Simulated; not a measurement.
Input for the program (plane-wave DFT), MgTl:

```yaml
crystal:
  lattice:
    - [3.7861448896, 0.0, 0.0]
    - [0.0, 3.7861448896, 0.0]
    - [0.0, 0.0, 3.7861448896]
  atoms:
    - { symbol: Mg, position: [0.0, 0.0, 0.0] }
    - { symbol: Tl, position: [0.5, 0.5, 0.5] }
basis:
  ecutwfc: 420
kpoints:
  mp_grid: { grid: [1, 2, 1] }
hamiltonian:
  xc: pbesol
scf:
  occupations: { method: cold, width: 0.006 }
  mixing: { algorithm: anderson, beta: 0.19 }
  max_iter: 53
output:
  forces: true
  stress: true
  eigenvalues: true
relax:
  adjacent_minimum: "off"
  f_tol: 0.01
  max_steps: 30
accuracy: medium
```

Command:

```bash
dft run input.yaml --threads 1 --pin off --max-ram 1331MiB --backend cpu --events-out ev --progress --plain --runs-dir out
```

Output, shortened (HF is the Harris–Foulkes energy, dr2 the density residual in eV):

```text
Warning: crystal.symmetry: narrowed to the stabiliser of the k-point mesh — unitary ops 48 → 16; excluded 32 operations that carry a point of the 1×2×1 mesh (shift [0, 0, 0]) off the mesh (the run samples exactly the mesh kpoints.mp_grid names, as under crystal.symmetry.detect: false, and its converged state has the mesh's symmetry, not the crystal's …
Warning: output.stress: scf.convergence.dr2_threshold = 1e-7 eV (the SCF's general default) is looser than the 2e-10 eV advised for a printed stress (1e-10 eV for each atom of the cell: 2). What an SCF threshold leaves in a stress goes as its square root …
The last accepted step is kept in <dir> (removed where the run ends without a failure and the disk answers)
Pseudopotential: Mg, paw, valence charge 10, recommended cutoff 420 eV (normal)
Pseudopotential: Tl, paw, valence charge 13, recommended cutoff 420 eV (normal)
Crystal: 2 atoms, lattice volume = 54.274 Å³
Basis set: ecut = 420 eV, 1045 PW (Γ), exchange–correlation on 54×54×54 points (8 copies of the dense FFT grid, shifted against one another)
Bands: 16, of which v1, the nominal top of the filled ones, is band 12 counted from 1 (11 counted from 0)
Symmetry: 16 space group operations
k-points: 2
PAW frozen core: Mg, regenerated for the run's functional, and the local potential with it (the file was generated under x = pbe(κ = 0.804, μ = 0.2195), c = pbe(β = 0.0667))
PAW frozen core: Tl, regenerated for the run's functional, and the local potential with it (the file was generated under x = pbe(κ = 0.804, μ = 0.2195), c = pbe(β = 0.0667))
Initial density: superposition of atomic densities, corrected by the library's trained network
SCF iter   1: HF=-13204.903784 eV  Δρ=1.75e-2  dr2=1.70e-1
SCF iter   2: HF=-13204.891338 eV  S|Δr|=    0.00e0  Δρ=1.53e-2  dr2=1.14e-1  κ⁻¹=1.0e0(r=1)
SCF iter   3: HF=-13204.891514 eV  S|Δr|=    0.00e0  Δρ=1.36e-2  dr2=8.26e-2  κ⁻¹=1.1e-2(r=2)
SCF iter   4: HF=-13204.913811 eV  S|Δr|=   5.03e-9  Δρ=3.61e-3  dr2=7.36e-3  κ⁻¹=1.3e-4(r=3)
   ...
SCF iter   9: HF=-13204.915499 eV  S|Δr|=    0.00e0  Δρ=5.64e-5  dr2=1.25e-6  κ⁻¹=2.0e-8(r=7)
SCF iter  10: HF=-13204.915500 eV  S|Δr|=    0.00e0  Δρ=4.14e-5  dr2=7.44e-7  κ⁻¹=3.8e-8(r=7)
SCF iter  11: F=-13204.915500 eV  HF=-13204.915500 eV  S|Δr|=    0.00e0  Δρ=5.08e-6  dr2=1.44e-8
SCF 1 converged in 11 iterations: F = -13204.915500 eV  dr2 = 1.44e-8
relax step   1: F+E_penalty+E_count = -13204.91549988 eV  Δ(F+E_penalty+E_count) = +0.000e0 eV  max|allowed force component| = 2.084e-25 eV/Å  Δτ_max = 0.0000 Å  (11 SCF iters, accepted)
SCF converged after 11 iterations
Stability not checked: this state was not tested for a lower state beside it, because cold or Methfessel-Paxton smearing, or corrected tetrahedra, fill the levels in a way that the test cannot read (fill_not_monotonic; see scf.lower_state_search)
Free energy (F): -13204.915500 eV
E sigma→0 (E₀):  -13204.915500 eV
Fermi energy:    9.984034 eV
Step filling:    the computed levels leave a gap of 0.0769 eV = 12.8 smearing widths at the electron count; against every level under it full and every level over it empty, smearing changes F+E_penalty+E_count by -2.40e-21 meV and its σ→0 estimate by -2.33e-18 meV
--- Forces (eV/Å), atoms counted from 1 ---
  atom   1  Mg     0.00000000     0.00000000     0.00000000
  atom   2  Tl    -0.00000000     0.00000000    -0.00000000
--- Stress (GPa, compression-positive) ---
        3.347592       0.000000       0.000000
        0.000000     -22.827431       0.000000
        0.000000       0.000000       3.347592
  P = ⅓ Tr σ = -5.3774 GPa (-53.774 kbar)
```

These settings were drawn at random to show what each does; none of the numbers is a converged property of the crystal.

Wall-clock times with 2 atoms in the input: PBE single point, 1.8 s; PBEsol relaxation, 2.1 s. They ran on one thread (processor not recorded). Each time covers all that its run computed. The program was a development build.
